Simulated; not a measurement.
# SnPt3: single point with PBEsol

SnPt3:

```
CELL_PARAMETERS angstrom
4.00000 0.00000 0.00000
0.00000 4.00000 0.00000
0.00000 0.00000 4.00000
ATOMIC_POSITIONS crystal
Pt 0.50000 0.50000 0.00000
Pt 0.50000 0.00000 0.50000
Pt 0.00000 0.50000 0.50000
Sn 0.00000 0.00000 0.00000
```

```yaml
Program: an electronic-structure code
Task: single point
Functional: PBEsol
Potentials_or_basis: built-in PAW
Cutoff: "420 eV (not typed: the program's choice for these potentials)"
k_mesh: 7 × 7 × 7
Occupations: fermi-dirac, width 0.05 eV
Spin: no spin polarisation
```

* Pressure: 1.1 GPa
* Band gap on the k mesh: none (metal or under the smearing width)

Levels at points of the mesh, in eV from the Fermi level:
| k point | band 30 | band 31 | band 32 | band 33 | band 34 | band 35 | band 36 | band 37 | band 38 | band 39 |
| --- | --- | --- | --- | --- | --- | --- | --- | --- | --- | --- |
| (0.00, 0.00, 0.00) | -1.36 | -1.30 | -1.30 | -0.46 | 0.08 | 0.08 | 0.08 | 2.89 | 6.19 | 6.19 |

It took 1.3 s on 2 threads of AMD EPYC 7R43 64-Core Processor (Zen 3), with other jobs on the host, peak memory 0.42 GiB.

Caveat: the PAW data sets come from PBE, with cores solved anew for the run's functional, which leaves a small shift of forces and pressure. Spin-orbit coupling is left out, which matters for the levels of Pt.
